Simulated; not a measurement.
# Al2O3: the cost of one run

Method: DFT, PBE, plane-wave PAW, default files, scalar-relativistic, as far as a step names no other.

### Step 1. The structure to begin with

The structure is monoclinic, space group P2_1/c (No. 14). The conventional cell has a = 3.157 Å, b = 12.017 Å, c = 5.203 Å, α = 90.00°, β = 105.55°, γ = 90.00°. Al (site symmetry 1) has 5 O at 1.80 to 2.05 Å as nearest neighbours. Around Al (site symmetry 1) lie 5 O at 1.80 to 1.98 Å. O (site symmetry 1) is surrounded by 3 Al at 1.80 to 1.83 Å. O (site symmetry 1) is surrounded by 3 Al at 1.82 to 1.86 Å. O (site symmetry 1) is surrounded by 4 Al at 1.81 to 2.05 Å.

Coordinates:

```xyz
20
Lattice="3.1570 0.0000 0.0000 0.0000 12.0167 0.0000 -1.3951 0.0000 5.0120" Properties=species:S:1:pos:R:3 pbc="T T T"
Al    1.6113   10.0245    0.7922
Al    2.3369    6.8109    0.8925
Al    0.1225    0.8026    1.6135
Al    0.8481    4.0162    1.7138
Al    0.9138    8.0004    3.2982
Al    1.6394   11.2141    3.3985
Al   -0.5751    5.2058    4.1195
Al    0.1506    1.9921    4.2198
O     0.0494   10.4996    0.0304
O     1.8748    8.3450    0.0284
O     1.6927   11.9213    1.5531
O     0.7667    5.9130    0.9529
O     2.4100    4.4913    2.4756
O     0.5846    2.3366    2.4776
O     1.1773    9.6800    2.5344
O    -0.6481    7.5254    2.5364
O     0.9952    6.1037    4.0591
O     0.0692    0.0954    3.4589
O    -0.1129    3.6717    4.9836
O     1.7124    1.5171    4.9816
```

### Step 2. Single point at the given positions

input.yaml reads:

```yaml
crystal:
  lattice:
    - [3.1569519992, 0.0, 0.0]
    - [0.0, 12.01665701, 0.0]
    - [-1.3950799349, 0.0, 5.0120095946]
  atoms:
    - { symbol: Al, position: [0.58024653, 0.83422061, 0.15805897] }
    - { symbol: Al, position: [0.81893969, 0.56678665, 0.17806832] }
    - { symbol: Al, position: [0.18106031, 0.06678665, 0.32193168] }
    - { symbol: Al, position: [0.41975347, 0.33422061, 0.34194103] }
    - { symbol: Al, position: [0.58024653, 0.66577939, 0.65805897] }
    - { symbol: Al, position: [0.81893969, 0.93321335, 0.67806832] }
    - { symbol: Al, position: [0.18106031, 0.43321335, 0.82193168] }
    - { symbol: Al, position: [0.41975347, 0.16577939, 0.84194103] }
    - { symbol: O, position: [0.01834602, 0.87375243, 0.00607253] }
    - { symbol: O, position: [0.59636834, 0.69444943, 0.00566462] }
    - { symbol: O, position: [0.67311503, 0.99206513, 0.30987195] }
    - { symbol: O, position: [0.32688497, 0.49206513, 0.19012805] }
    - { symbol: O, position: [0.98165398, 0.37375243, 0.49392747] }
    - { symbol: O, position: [0.40363166, 0.19444943, 0.49433538] }
    - { symbol: O, position: [0.59636834, 0.80555057, 0.50566462] }
    - { symbol: O, position: [0.01834602, 0.62624757, 0.50607253] }
    - { symbol: O, position: [0.67311503, 0.50793487, 0.80987195] }
    - { symbol: O, position: [0.32688497, 0.00793487, 0.69012805] }
    - { symbol: O, position: [0.40363166, 0.30555057, 0.99433538] }
    - { symbol: O, position: [0.98165398, 0.12624757, 0.99392747] }
kpoints:
  mp_grid: { grid: [8, 2, 5] }
scf:
  occupations: { method: fermi_dirac, width: 0.02 }
hamiltonian:
  xc: pbe
  pseudopotentials: { kind: paw }
output:
  forces: true
  stress: true
  populations: true
  efg:
    quadrupole_moments_barn: { Al: 0.1466, O: -0.02558 }
    contact_densities: true
```

On the command line:

```bash
$ dft run input.yaml --threads 1 --pin off --max-ram 2560MiB --backend cpu --events-out ev --progress --plain --runs-dir out
```

What time and memory should one allow on 1 thread of an x86-64 CPU, shared host?

About 20 s, with a peak of 0.79 GiB.
